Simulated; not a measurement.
Ti under changes of volume

One of the cells (17.676 Å³/atom); the others are scaled copies at fixed shape and fractional positions:

```xyz
1
Lattice="-1.6410 1.6410 1.6410 1.6410 -1.6410 1.6410 1.6410 1.6410 -1.6410" Properties=species:S:1:pos:R:3 pbc="T T T"
Ti    0.0000    0.0000    0.0000
```

This isn't the form of Ti at room conditions, which is hcp.

```yaml
Program: an electronic-structure code
Functional: r2SCAN
Potentials_or_basis: all-electron LAPW, scalar-relativistic
Cutoff: 227 eV (chosen from the basis error)
Basis_error_allowed: 0.001 eV/atom
k_mesh: 11 × 11 × 11
Occupations: fermi-dirac, width 0.05 eV
Spin: no spin polarisation
```

```csv
volume (Å³/atom),energy over the lowest point (meV/atom),pressure (GPa)
16.616,7.05,4.2
16.969,0.91,1.7
17.323,0.00,-0.6
17.676,3.95,-2.8
18.030,?,?
18.383,24.90,-6.5
18.737,41.20,-8.1
```

Q: What does the run at 18.030 Å³/atom give?

A: Energy over the lowest point 12.36 meV/atom; pressure -4.7 GPa.

Worked out: A Birch-Murnaghan fit of order 3 (a polynomial in V^(-2/3)) to the other rows has its minimum at 17.21 Å³/atom with B0 = V·E''(V) = 110 GPa and B' = 3.1. It gives 12.39 meV/atom at 18.030 Å³/atom, against the run's 12.36, and -dE/dV = -4.8 GPa, against -4.7.

Energies are extrapolated to zero smearing.

Timing: 7 timed runs behind this (r2SCAN single point) took 2 to 2.3 s of wall time each (median 2.1 s), on one thread of Intel Xeon 6975P-C (Granite Rapids). Launch command: `dft run input.yaml --threads 1 --pin off --max-ram 3072MiB --backend cpu --events-out ev --progress --plain --runs-dir out`. The hosts were shared, so the times are rough. The program was a development build.
